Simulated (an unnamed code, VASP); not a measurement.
## HgS, level by level in two programs

```
Hg S
1.0
     0.00000    2.94523    2.94523
     2.94523    0.00000    2.94523
     2.94523    2.94523    0.00000
Hg S
1 1
Direct
  0.00000 0.00000 0.00000
  0.75000 0.75000 0.75000
```

Change from the starting cell: volume scaled by 1.02.

Single points on this cell with VASP 6.6.1 and the unnamed code. Each row is one pair of runs. Alike in all rows: spin: off; k mesh: 8 × 8 × 8; smearing: fermi-dirac, width 0.05 eV; VASP's potentials, cutoff: VASP PAW PBE potentials, release 64 (Hg, S), 520 eV.

```tsv
level	unnamed code's potentials, cutoff	gap on the k mesh at the Fermi level (eV), VASP	gap on the k mesh at the Fermi level (eV), the unnamed code	pressure (GPa), VASP	pressure (GPa), the unnamed code
PBE	unnamed-code PAW, 420 eV	none	none	3.2	2.9
PBE	unnamed-code PAW large core, 420 eV	none	none	3.2	2.9
PBE	unnamed-code NC with PseudoDojo standard (PBE files), 898 eV	none	none	3.2	3.0
```

Pressure (GPa): the two programs differ by at most 0.31.

A gap of «none» marks a metal or a gap that the smearing closes.

Caveats: this set keeps more shells in the core, which shifts pressures and gaps (unnamed code).

Wall times: PBE single point in the unnamed code (3 runs), 1.2 to 1.5 s each on 1 to 2 threads. They ran on various Arm Neoverse and Intel Xeon processors. Each time covers all that its run computed. The hosts were shared, so the times are rough. The unnamed code was a development build.
